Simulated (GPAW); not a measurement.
# BW2: band structure with LDA

BW2:

```
CELL_PARAMETERS angstrom
-2.78400 2.78400 2.37200
2.78400 -2.78400 2.37200
2.78400 2.78400 -2.37200
ATOMIC_POSITIONS crystal
W 0.83080 0.66920 0.50000
W 0.33080 0.83080 0.16160
W 0.16920 0.33080 0.50000
W 0.66920 0.16920 0.83840
B 0.75000 0.75000 0.00000
B 0.25000 0.25000 0.00000
```

```yaml
Program: GPAW 26.7.0
Task: band structure
Functional: LDA
Potentials_or_basis: the program's PAW data sets (release 1.2.1) made for this functional
Cutoff: 800 eV
Basis: pw
k_mesh: 5 × 5 × 5
Occupations: fermi-dirac, width 0.05 eV
Spin: no spin polarisation
Maxiter: 150
Band_path: GXMGZPNZ1M,XP
Band_points: 100
```

The pressure is -10.5 GPa. The largest force is 0.106 eV/Å and the band gap along the path is none (metal or under the smearing width).

Forces on the atoms (eV/Å):
```
W   -0.075  0.075  0.000
W    0.075  0.075  0.000
W    0.075 -0.075  0.000
W   -0.075 -0.075  0.000
B    0.000  0.000  0.000
B    0.000  0.000  0.000
```

Stress tensor (GPa, compression positive):
```
-10.99   0.00   0.00
  0.00 -10.99   0.00
  0.00   0.00  -9.38
```

Levels at the corners of the path, in eV from the Fermi level:
| point | band 27 | band 28 | band 29 | band 30 | band 31 | band 32 | band 33 | band 34 | band 35 | band 36 |
| --- | --- | --- | --- | --- | --- | --- | --- | --- | --- | --- |
| Γ | -3.22 | -2.70 | -1.44 | -1.07 | 0.04 | 0.75 | 0.75 | 1.41 | 2.41 | 2.41 |
| X | -2.76 | -2.17 | -1.20 | -0.52 | -0.51 | 0.37 | 0.41 | 0.75 | 2.80 | 3.85 |
| M | -1.90 | -1.87 | -1.87 | -1.82 | -1.04 | 0.06 | 0.06 | 0.18 | 1.44 | 2.59 |
| Γ | -3.22 | -2.70 | -1.44 | -1.07 | 0.04 | 0.75 | 0.75 | 1.41 | 2.41 | 2.41 |
| Z | -2.15 | -1.84 | -1.84 | -1.30 | -0.85 | -0.34 | -0.34 | 0.58 | 0.93 | 3.01 |
| P | -3.15 | -3.15 | -2.02 | -2.02 | 0.12 | 0.12 | 1.48 | 1.48 | 2.62 | 2.62 |
| N | -2.88 | -2.88 | -1.64 | -1.64 | 0.31 | 0.31 | 1.94 | 1.94 | 2.53 | 2.53 |
| Z1 | -2.15 | -1.84 | -1.84 | -1.30 | -0.85 | -0.34 | -0.34 | 0.58 | 0.93 | 3.01 |
| M | -1.90 | -1.87 | -1.87 | -1.82 | -1.04 | 0.06 | 0.06 | 0.18 | 1.44 | 2.59 |
| X | -2.76 | -2.17 | -1.20 | -0.52 | -0.51 | 0.37 | 0.41 | 0.75 | 2.80 | 3.85 |
| P | -3.15 | -3.15 | -2.02 | -2.02 | 0.12 | 0.12 | 1.48 | 1.48 | 2.62 | 2.62 |

Wall time 6.8 min on 1 thread of Arm Neoverse V1, on a shared host, peak memory 0.91 GiB.

Caveat: spin-orbit coupling is left out, which moves the levels of the heavy elements.
